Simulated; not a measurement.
# InGaAs2: input, output and frames of a trajectory

The calculation used DFT PBE, scalar-relativistic, plane waves, PAW. Cutoff 420 eV, shifted (0.5, 0.5, 0.5 steps) 2×2×2 k-points, Fermi–Dirac smearing of 0.05 eV. The mesh is coarse. No spin polarisation.

16 atoms, starting at 1.01 times the perfect crystal's volume (space group P-4m2, the cell as given, not relaxed at this level); constant energy, velocities drawn at 450 K, fixed cell; 40 steps of 1.5 fs. The run is short and not equilibrated.

The calculation finished and met its thresholds.

It took 65 s on 4 threads of AMD EPYC 9R45 96-Core Processor (Zen 5), on a shared host, peak memory 1.5 GiB.

Command:
```bash
dft run input.yaml --threads 4 --pin off --max-ram 5120MiB --backend cpu --events-out ev --progress --plain --runs-dir out
```

Input:
```yaml
crystal:
  lattice:
    - [4.2390378534, -4.2390378534, -5.9819559462]
    - [4.2390378534, 4.2390378534, 5.9819559462]
    - [-4.2390378534, -4.2390378534, 5.9819559462]
  atoms:
    - { symbol: In, position: [0.5, 0.25, 0.75] }
    - { symbol: In, position: [0.0, 0.25, 0.25] }
    - { symbol: In, position: [0.0, 0.75, 0.75] }
    - { symbol: In, position: [0.5, 0.75, 0.25] }
    - { symbol: Ga, position: [0.5, 0.25, 0.25] }
    - { symbol: Ga, position: [0.0, 0.25, 0.75] }
    - { symbol: Ga, position: [0.0, 0.75, 0.25] }
    - { symbol: Ga, position: [0.5, 0.75, 0.75] }
    - { symbol: As, position: [0.75, 0.6342375, 0.8842375] }
    - { symbol: As, position: [0.25, 0.6342375, 0.3842375] }
    - { symbol: As, position: [0.25, 0.1342375, 0.8842375] }
    - { symbol: As, position: [0.75, 0.1342375, 0.3842375] }
    - { symbol: As, position: [0.25, 0.1157625, 0.3657625] }
    - { symbol: As, position: [0.75, 0.1157625, 0.8657625] }
    - { symbol: As, position: [0.75, 0.6157625, 0.3657625] }
    - { symbol: As, position: [0.25, 0.6157625, 0.8657625] }
basis:
  ecutwfc: 420
kpoints:
  mp_grid: { grid: [2, 2, 2], shift: [0.5, 0.5, 0.5] }
hamiltonian:
  xc: pbe
scf:
  occupations: { method: fermi_dirac, width: 0.05 }
  lower_state_search: "off"
  convergence: { dr2_threshold: 1.0e-07 }
output:
  forces: true
  stress: true
md:
  timestep: 1.5
  n_steps: 40
  ensemble: nve
  temperature: 450.0
  initial_velocities: maxwell_boltzmann
  seed: 18944
```

Output (its end):
```
...
SCF converged after 5 iterations
Free energy (F): -76376.946661 eV
Harris-Foulkes:  -76376.946661 eV  (|F-HF|=3.32e-9)
Internal energy: -76376.946661 eV  (E = F + TS)
E sigma→0 (E₀):  -76376.946661 eV
Entropy (-TS):   -0.000001 eV (-0.000 meV/atom)
Fermi energy:    7.715185 eV
--- Per-component energies (eV) ---
  E_band       = -2672.030200
  E_kinetic    = 2250.290146
  E_local      = -29660.511466  (includes V_loc(G=0)·N_el)
  E_nonlocal   = -2197.093658
  E_hartree    = 14598.941670
  E_xc         = -1765.351039
  E_vxc        = -1255.240745  (∫ρ·V_xc dr)
  E_paw        = -39259.493000  (= ΣΔE_a)
  E_vpaw       = -1007.353205  (= ΣTr[D̂ρ^β])
  E_aug_tail   = -0.000270  (compensation charges beyond the density's cutoff)
  E_ewald      = -20343.729044
  E_smearing   = -0.000001  (= −TS)
  E_closure    = 0.000000  (closes the sum)
  Σ components = -76376.946661   (vs F -76376.946661, Δ=0.00e0)
--- Forces (eV/Å), atoms counted from 1 ---
  atom   1  In    -0.15931158     0.56001648    -0.01732835
  atom   2  In     0.21252805    -0.18863182     0.80849193
  atom   3  In     0.23997843    -0.46097370     0.57414858
  atom   4  In     0.08938515    -0.11276542     0.90629962
  atom   5  Ga    -0.01526511     0.29112601    -0.60923914
  atom   6  Ga    -0.29996280    -0.37092451    -0.17807440
  atom   7  Ga     0.10883133     0.44343645     0.00281964
  atom   8  Ga    -0.42412518    -0.24949727     0.22644906
  atom   9  As    -0.24356231    -0.02370980     0.30976769
  atom  10  As     0.10633381    -0.09300043    -0.89969318
  atom  11  As    -0.09277948     0.06517622     0.28143316
  atom  12  As    -0.39415602    -0.12119026    -0.13849451
  atom  13  As     0.07227015    -0.64999791     0.39045135
  atom  14  As     0.48184420     0.32263435    -0.88044675
  atom  15  As    -0.05704432     0.31318914    -0.53736254
  atom  16  As     0.37503832     0.27511016    -0.23923882
  max |Σ_I F_I| component: 1.66e-5 eV/Å
--- Stress (GPa, compression-positive) ---
       -0.841650      -0.031565       0.063816
       -0.031565       0.573741      -0.007760
        0.063816      -0.007760      -1.473572
  P = ⅓ Tr σ = -0.5805 GPa (-5.805 kbar)
--- MD trajectory: 40 steps, t = 0.0 → 60.0 fs ---
  final state: T = 251.1 K   F+E_penalty+E_count = -76376.94666149 eV   E_kin = 0.486899 eV
  conserved energy: peak-to-peak 5.484e-4 eV (3.427e-5 eV/atom) over 60.0 fs
```

Frames along the run (Å, eV/Å; dE is the potential energy from the first frame):

```xyz
16
Lattice="4.239 -4.239 -5.982 4.239 4.239 5.982 -4.239 -4.239 5.982" Properties=species:S:1:pos:R:3:forces:R:3 pbc="T T T" time_fs=0.00 dE_eV=0.0000 T_K=450
In    0.000   -4.239    2.991    0.000    0.000    0.000
In    0.000    0.000    2.991    0.000    0.000    0.000
In    0.000    0.000    8.973    0.000    0.000    0.000
In    4.239    0.000    2.991    0.000    0.000    0.000
Ga    2.120   -2.120    0.000    0.000    0.000    0.000
Ga   -2.120   -2.120    5.982    0.000    0.000    0.000
Ga    2.120    2.120    5.982    0.000    0.000    0.000
Ga    2.120   -2.120    5.982    0.000    0.000    0.000
As    2.120   -4.239    4.597    0.000    0.000    0.047
As    2.120    0.000    4.597    0.000    0.000    0.047
As   -2.120   -4.239    4.597    0.000    0.000    0.047
As    2.120   -4.239   -1.385    0.000    0.000    0.047
As    0.000   -2.120    1.385    0.000    0.000   -0.047
As    0.000   -6.359    1.385    0.000    0.000   -0.047
As    4.239   -2.120    1.385    0.000    0.000   -0.047
As    0.000   -2.120    7.367    0.000    0.000   -0.047
16
Lattice="4.239 -4.239 -5.982 4.239 4.239 5.982 -4.239 -4.239 5.982" Properties=species:S:1:pos:R:3:forces:R:3 pbc="T T T" time_fs=4.50 dE_eV=0.0211 T_K=439
In    0.005   -4.243    2.997   -0.009    0.107   -0.036
In   -0.008    0.000    2.977    0.059   -0.104    0.209
In    0.005    0.003    8.959    0.045   -0.143    0.106
In    4.232    0.009    2.981    0.006   -0.057    0.199
Ga    2.121   -2.124    0.016    0.036    0.070   -0.096
Ga   -2.118   -2.107    5.985   -0.100   -0.099   -0.014
Ga    2.115    2.106    5.977    0.007    0.154    0.049
Ga    2.133   -2.116    5.973   -0.091   -0.101    0.101
As    2.131   -4.241    4.588   -0.030   -0.018    0.114
As    2.112    0.001    4.617    0.015   -0.045   -0.204
As   -2.116   -4.239    4.593   -0.035    0.011    0.131
As    2.124   -4.233   -1.381   -0.085   -0.006    0.006
As   -0.001   -2.110    1.376   -0.024   -0.162    0.033
As   -0.010   -6.371    1.411    0.103    0.167   -0.281
As    4.242   -2.125    1.403   -0.006    0.105   -0.192
As   -0.008   -2.129    7.365    0.110    0.121   -0.125
16
Lattice="4.239 -4.239 -5.982 4.239 4.239 5.982 -4.239 -4.239 5.982" Properties=species:S:1:pos:R:3:forces:R:3 pbc="T T T" time_fs=9.00 dE_eV=0.0802 T_K=409
In    0.009   -4.248    3.002   -0.019    0.205   -0.067
In   -0.016    0.000    2.964    0.110   -0.222    0.420
In    0.010    0.006    8.946    0.089   -0.294    0.215
In    4.225    0.019    2.971    0.013   -0.120    0.391
Ga    2.123   -2.128    0.033    0.072    0.133   -0.187
Ga   -2.116   -2.094    5.988   -0.192   -0.194   -0.029
Ga    2.110    2.093    5.973    0.015    0.311    0.105
Ga    2.146   -2.112    5.964   -0.169   -0.202    0.196
As    2.143   -4.243    4.578   -0.060   -0.033    0.176
As    2.105    0.003    4.637    0.029   -0.095   -0.448
As   -2.112   -4.239    4.590   -0.069    0.021    0.208
As    2.127   -4.227   -1.378   -0.163   -0.010   -0.033
As   -0.003   -2.100    1.366   -0.048   -0.314    0.105
As   -0.019   -6.383    1.436    0.192    0.350   -0.514
As    4.245   -2.131    1.421   -0.012    0.220   -0.337
As   -0.015   -2.139    7.364    0.212    0.244   -0.200
16
Lattice="4.239 -4.239 -5.982 4.239 4.239 5.982 -4.239 -4.239 5.982" Properties=species:S:1:pos:R:3:forces:R:3 pbc="T T T" time_fs=13.50 dE_eV=0.1704 T_K=362
In    0.014   -4.252    3.007   -0.028    0.293   -0.092
In   -0.024   -0.001    2.951    0.151   -0.350    0.624
In    0.015    0.009    8.933    0.130   -0.447    0.325
In    4.219    0.028    2.962    0.020   -0.186    0.570
Ga    2.125   -2.131    0.048    0.107    0.189   -0.274
Ga   -2.115   -2.082    5.990   -0.272   -0.282   -0.046
Ga    2.105    2.081    5.968    0.024    0.465    0.165
Ga    2.158   -2.109    5.956   -0.233   -0.300    0.283
As    2.155   -4.244    4.570   -0.089   -0.046    0.232
As    2.097    0.004    4.656    0.041   -0.149   -0.678
As   -2.108   -4.239    4.587   -0.100    0.032    0.276
As    2.131   -4.221   -1.375   -0.232   -0.014   -0.068
As   -0.004   -2.092    1.357   -0.071   -0.450    0.170
As   -0.028   -6.393    1.459    0.268    0.540   -0.739
As    4.249   -2.136    1.438   -0.017    0.341   -0.477
As   -0.022   -2.148    7.361    0.301    0.364   -0.270
16
Lattice="4.239 -4.239 -5.982 4.239 4.239 5.982 -4.239 -4.239 5.982" Properties=species:S:1:pos:R:3:forces:R:3 pbc="T T T" time_fs=18.00 dE_eV=0.2809 T_K=305
In    0.018   -4.255    3.013   -0.038    0.370   -0.110
In   -0.031   -0.002    2.939    0.183   -0.477    0.812
In    0.021    0.011    8.921    0.168   -0.594    0.430
In    4.212    0.036    2.954    0.027   -0.250    0.732
Ga    2.128   -2.134    0.063    0.137    0.236   -0.352
Ga   -2.115   -2.071    5.993   -0.340   -0.359   -0.064
Ga    2.100    2.071    5.965    0.034    0.609    0.222
Ga    2.170   -2.106    5.949   -0.283   -0.389    0.357
As    2.166   -4.246    4.562   -0.117   -0.056    0.281
As    2.090    0.005    4.673    0.052   -0.203   -0.885
As   -2.105   -4.238    4.585   -0.127    0.042    0.332
As    2.133   -4.215   -1.371   -0.291   -0.019   -0.099
As   -0.006   -2.084    1.349   -0.090   -0.569    0.226
As   -0.036   -6.403    1.481    0.329    0.725   -0.944
As    4.252   -2.140    1.453   -0.022    0.459   -0.606
As   -0.027   -2.155    7.358    0.377    0.474   -0.332
16
Lattice="4.239 -4.239 -5.982 4.239 4.239 5.982 -4.239 -4.239 5.982" Properties=species:S:1:pos:R:3:forces:R:3 pbc="T T T" time_fs=22.50 dE_eV=0.3976 T_K=245
In    0.023   -4.258    3.018   -0.049    0.435   -0.122
In   -0.039   -0.004    2.928    0.207   -0.593    0.975
In    0.026    0.012    8.909    0.201   -0.726    0.526
In    4.205    0.045    2.947    0.035   -0.306    0.872
Ga    2.130   -2.136    0.077    0.161    0.276   -0.423
Ga   -2.115   -2.061    5.996   -0.394   -0.423   -0.083
Ga    2.095    2.062    5.961    0.045    0.735    0.271
Ga    2.181   -2.105    5.943   -0.321   -0.464    0.417
As    2.177   -4.248    4.554   -0.143   -0.063    0.322
As    2.083    0.005    4.688    0.061   -0.253   -1.060
As   -2.101   -4.238    4.584   -0.149    0.051    0.377
As    2.135   -4.209   -1.368   -0.341   -0.024   -0.124
As   -0.007   -2.078    1.341   -0.104   -0.668    0.274
As   -0.044   -6.410    1.500    0.379    0.888   -1.121
As    4.255   -2.143    1.467   -0.026    0.568   -0.718
As   -0.032   -2.162    7.354    0.439    0.568   -0.385
16
Lattice="4.239 -4.239 -5.982 4.239 4.239 5.982 -4.239 -4.239 5.982" Properties=species:S:1:pos:R:3:forces:R:3 pbc="T T T" time_fs=27.00 dE_eV=0.5055 T_K=190
In    0.027   -4.260    3.022   -0.060    0.490   -0.127
In   -0.045   -0.007    2.920    0.224   -0.684    1.105
In    0.032    0.011    8.898    0.229   -0.834    0.608
In    4.199    0.053    2.941    0.042   -0.351    0.987
Ga    2.134   -2.138    0.090    0.176    0.306   -0.483
Ga   -2.117   -2.052    5.998   -0.435   -0.473   -0.101
Ga    2.090    2.055    5.959    0.056    0.833    0.308
Ga    2.191   -2.105    5.938   -0.350   -0.519    0.459
As    2.188   -4.251    4.548   -0.167   -0.067    0.355
As    2.076    0.004    4.699    0.068   -0.294   -1.198
As   -2.099   -4.237    4.584   -0.165    0.059    0.410
As    2.137   -4.203   -1.366   -0.380   -0.030   -0.144
As   -0.009   -2.074    1.333   -0.112   -0.746    0.313
As   -0.050   -6.416    1.517    0.418    1.015   -1.260
As    4.258   -2.145    1.479   -0.031    0.657   -0.806
As   -0.036   -2.167    7.349    0.487    0.639   -0.424
16
Lattice="4.239 -4.239 -5.982 4.239 4.239 5.982 -4.239 -4.239 5.982" Properties=species:S:1:pos:R:3:forces:R:3 pbc="T T T" time_fs=33.00 dE_eV=0.6122 T_K=134
In    0.033   -4.261    3.028   -0.077    0.547   -0.124
In   -0.054   -0.012    2.911    0.239   -0.749    1.213
In    0.041    0.008    8.886    0.258   -0.925    0.685
In    4.190    0.062    2.937    0.050   -0.383    1.096
Ga    2.139   -2.139    0.104    0.181    0.334   -0.549
Ga   -2.121   -2.042    6.000   -0.467   -0.515   -0.124
Ga    2.084    2.049    5.957    0.070    0.909    0.327
Ga    2.203   -2.108    5.933   -0.379   -0.559    0.487
As    2.201   -4.254    4.540   -0.196   -0.069    0.384
As    2.067    0.002    4.710    0.076   -0.325   -1.314
As   -2.096   -4.236    4.585   -0.177    0.067    0.434
As    2.136   -4.195   -1.363   -0.419   -0.041   -0.162
As   -0.013   -2.071    1.325   -0.108   -0.817    0.354
As   -0.057   -6.418    1.534    0.458    1.103   -1.373
As    4.262   -2.144    1.492   -0.036    0.732   -0.879
As   -0.039   -2.172    7.341    0.527    0.690   -0.454
16
Lattice="4.239 -4.239 -5.982 4.239 4.239 5.982 -4.239 -4.239 5.982" Properties=species:S:1:pos:R:3:forces:R:3 pbc="T T T" time_fs=37.50 dE_eV=0.6520 T_K=114
In    0.037   -4.261    3.033   -0.090    0.578   -0.116
In   -0.060   -0.018    2.907    0.244   -0.745    1.241
In    0.048    0.004    8.877    0.272   -0.945    0.716
In    4.183    0.068    2.935    0.055   -0.383    1.141
Ga    2.143   -2.138    0.114    0.172    0.346   -0.586
Ga   -2.126   -2.037    6.002   -0.475   -0.528   -0.139
Ga    2.080    2.048    5.957    0.079    0.919    0.316
Ga    2.211   -2.111    5.931   -0.395   -0.561    0.485
As    2.211   -4.257    4.536   -0.214   -0.067    0.396
As    2.061    0.000    4.715    0.081   -0.325   -1.348
As   -2.094   -4.235    4.587   -0.177    0.072    0.438
As    2.135   -4.189   -1.361   -0.437   -0.051   -0.170
As   -0.016   -2.072    1.320   -0.095   -0.843    0.377
As   -0.060   -6.417    1.542    0.480    1.097   -1.399
As    4.264   -2.142    1.499   -0.040    0.745   -0.894
As   -0.040   -2.173    7.333    0.540    0.691   -0.457
16
Lattice="4.239 -4.239 -5.982 4.239 4.239 5.982 -4.239 -4.239 5.982" Properties=species:S:1:pos:R:3:forces:R:3 pbc="T T T" time_fs=42.00 dE_eV=0.6530 T_K=114
In    0.041   -4.260    3.037   -0.104    0.599   -0.102
In   -0.065   -0.025    2.905    0.246   -0.693    1.223
In    0.055   -0.001    8.870    0.280   -0.922    0.724
In    4.177    0.074    2.936    0.060   -0.360    1.155
Ga    2.148   -2.137    0.121    0.152    0.351   -0.612
Ga   -2.132   -2.032    6.003   -0.469   -0.525   -0.151
Ga    2.076    2.050    5.957    0.086    0.887    0.282
Ga    2.218   -2.117    5.930   -0.408   -0.538    0.464
As    2.220   -4.260    4.533   -0.228   -0.063    0.398
As    2.054   -0.003    4.715    0.086   -0.306   -1.337
As   -2.093   -4.234    4.591   -0.170    0.074    0.429
As    2.133   -4.183   -1.360   -0.447   -0.063   -0.173
As   -0.019   -2.074    1.315   -0.074   -0.848    0.393
As   -0.063   -6.413    1.547    0.495    1.028   -1.374
As    4.267   -2.137    1.504   -0.044    0.720   -0.876
As   -0.039   -2.172    7.324    0.538    0.660   -0.443
16
Lattice="4.239 -4.239 -5.982 4.239 4.239 5.982 -4.239 -4.239 5.982" Properties=species:S:1:pos:R:3:forces:R:3 pbc="T T T" time_fs=46.50 dE_eV=0.6179 T_K=132
In    0.044   -4.258    3.041   -0.119    0.608   -0.085
In   -0.070   -0.033    2.905    0.244   -0.601    1.164
In    0.063   -0.008    8.865    0.280   -0.855    0.709
In    4.171    0.079    2.938    0.066   -0.318    1.136
Ga    2.153   -2.134    0.127    0.122    0.347   -0.628
Ga   -2.139   -2.030    6.004   -0.449   -0.507   -0.161
Ga    2.072    2.053    5.959    0.093    0.817    0.229
Ga    2.223   -2.123    5.931   -0.418   -0.492    0.426
As    2.228   -4.263    4.531   -0.239   -0.057    0.390
As    2.048   -0.007    4.713    0.091   -0.268   -1.281
As   -2.092   -4.233    4.596   -0.158    0.075    0.408
As    2.129   -4.178   -1.359   -0.447   -0.077   -0.170
As   -0.022   -2.079    1.312   -0.044   -0.830    0.402
As   -0.064   -6.407    1.548    0.505    0.901   -1.302
As    4.270   -2.130    1.506   -0.047    0.658   -0.827
As   -0.037   -2.170    7.315    0.520    0.598   -0.412
16
Lattice="4.239 -4.239 -5.982 4.239 4.239 5.982 -4.239 -4.239 5.982" Properties=species:S:1:pos:R:3:forces:R:3 pbc="T T T" time_fs=51.00 dE_eV=0.5542 T_K=164
In    0.048   -4.255    3.045   -0.133    0.606   -0.064
In   -0.075   -0.043    2.907    0.238   -0.477    1.070
In    0.072   -0.017    8.860    0.274   -0.751    0.676
In    4.165    0.084    2.943    0.072   -0.259    1.087
Ga    2.159   -2.131    0.131    0.082    0.337   -0.633
Ga   -2.148   -2.028    6.004   -0.414   -0.474   -0.168
Ga    2.069    2.059    5.961    0.099    0.714    0.161
Ga    2.227   -2.131    5.933   -0.425   -0.426    0.372
As    2.236   -4.266    4.529   -0.245   -0.048    0.373
As    2.042   -0.012    4.707    0.096   -0.217   -1.186
As   -2.092   -4.232    4.601   -0.140    0.073    0.377
As    2.124   -4.173   -1.358   -0.439   -0.091   -0.164
As   -0.025   -2.086    1.310   -0.009   -0.791    0.406
As   -0.064   -6.397    1.546    0.507    0.731   -1.190
As    4.272   -2.122    1.506   -0.050    0.564   -0.750
As   -0.034   -2.166    7.303    0.487    0.509   -0.366
16
Lattice="4.239 -4.239 -5.982 4.239 4.239 5.982 -4.239 -4.239 5.982" Properties=species:S:1:pos:R:3:forces:R:3 pbc="T T T" time_fs=55.50 dE_eV=0.4728 T_K=206
In    0.051   -4.251    3.048   -0.147    0.590   -0.041
In   -0.079   -0.053    2.911    0.228   -0.336    0.949
In    0.081   -0.026    8.857    0.260   -0.616    0.629
In    4.159    0.088    2.949    0.079   -0.189    1.010
Ga    2.165   -2.127    0.134    0.036    0.318   -0.627
Ga   -2.157   -2.028    6.004   -0.364   -0.428   -0.174
Ga    2.066    2.068    5.963    0.104    0.587    0.083
Ga    2.231   -2.141    5.936   -0.428   -0.343    0.304
As    2.243   -4.269    4.529   -0.247   -0.037    0.346
As    2.037   -0.017    4.698    0.102   -0.157   -1.057
As   -2.092   -4.230    4.608   -0.118    0.070    0.334
As    2.118   -4.168   -1.358   -0.421   -0.106   -0.153
As   -0.028   -2.096    1.309    0.031   -0.731    0.402
As   -0.062   -6.387    1.540    0.500    0.533   -1.047
As    4.274   -2.112    1.505   -0.054    0.446   -0.651
As   -0.029   -2.160    7.292    0.439    0.399   -0.308
16
Lattice="4.239 -4.239 -5.982 4.239 4.239 5.982 -4.239 -4.239 5.982" Properties=species:S:1:pos:R:3:forces:R:3 pbc="T T T" time_fs=60.00 dE_eV=0.3858 T_K=251
In    0.054   -4.246    3.052   -0.159    0.560   -0.017
In   -0.083   -0.063    2.916    0.213   -0.189    0.808
In    0.090   -0.037    8.854    0.240   -0.461    0.574
In    4.153    0.092    2.957    0.089   -0.113    0.906
Ga    2.171   -2.121    0.134   -0.015    0.291   -0.609
Ga   -2.168   -2.029    6.003   -0.300   -0.371   -0.178
Ga    2.063    2.077    5.966    0.109    0.443    0.003
Ga    2.233   -2.151    5.939   -0.424   -0.249    0.226
As    2.250   -4.273    4.530   -0.244   -0.024    0.310
As    2.032   -0.023    4.686    0.106   -0.093   -0.900
As   -2.092   -4.228    4.615   -0.093    0.065    0.281
As    2.111   -4.163   -1.359   -0.394   -0.121   -0.138
As   -0.032   -2.107    1.309    0.072   -0.650    0.390
As   -0.060   -6.374    1.532    0.482    0.323   -0.880
As    4.277   -2.102    1.501   -0.057    0.313   -0.537
As   -0.023   -2.154    7.279    0.375    0.275   -0.239
```